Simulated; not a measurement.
Clean, relaxed (111) surface of HfN, space group Fm-3m (No. 225) (top face towards +c; atoms held fixed, by place in the list: 1, 2, 3):

```yaml
crystal:
  lattice:
    - [3.18308, 0.00000, 0.00000]
    - [-1.59154, 2.75663, 0.00000]
    - [0.00000, 0.00000, 24.79692]
  atoms:
    - { symbol: N, position: [0.33333, 0.66667, 0.34278] }
    - { symbol: Hf, position: [0.66667, 0.33333, 0.39519] }
    - { symbol: N, position: [0.00000, 0.00000, 0.44759] }
    - { symbol: Hf, position: [0.33333, 0.66667, 0.50060] }
    - { symbol: N, position: [0.66667, 0.33333, 0.54856] }
    - { symbol: Hf, position: [0.00000, 0.00000, 0.61445] }
    - { symbol: N, position: [0.33333, 0.66667, 0.64628] }
```

These are results of an electronic-structure code, DFT PBEsol, scalar-relativistic, plane waves, PAW, not measurements. Cutoff 420 eV; k points 9×9×1 on the computed 7-atom cell (Γ-centred); Gaussian smearing, width 0.10 eV; no spin polarisation. A dipole correction removes the field between periodic images along c.

E_ads counts from the clean slab and the free adsorbate (spin-polarised where it has unpaired electrons); negative means bound. With the adsorbate the cell is lengthened along c to keep the vacuum.

**Question.** O (atom) is put on the top face (one adsorbate per 8.8 Å²) at each of these sites and relaxed. Order them from strongest to weakest binding.
A. bridge (N-N) at (0.83, 0.67)
B. hollow (N-Hf) at (0.67, 0.33)
C. top (N) at (0.33, 0.67)

**Answer.** C (-2.59 eV), A (-1.75 eV), B (-0.33 eV).

Each end is the local minimum or symmetric point that its start leads to. The slab is only 7.8 Å thick, so the energies aren't converged with thickness.

For at least one of the starts the bottom face's work function also shifts by over 0.1 eV: the slab is too thin to screen the adsorbate, so the work functions aren't converged with thickness.

The adsorbed runs have no spin polarisation, so weakly bound open-shell ends lie too high.

Wall-clock times, where recorded: PBEsol cell relaxation (2 atoms), 10 s on 2 threads; PBEsol relaxation (4 runs, 7 to 8 atoms), 36 s to 3.8 min each on 2 threads; PBEsol single point, 2.3 min on 4 threads. They ran on various AMD EPYC and Intel Xeon processors (where recorded). Launch command of the longest: `dft run input.yaml --threads 2 --pin off --max-ram 5120MiB --backend cpu --events-out ev --progress --plain --runs-dir out`. This isn't a like-for-like benchmark. Some hosts were shared, so the times are rough. The program was a development build.
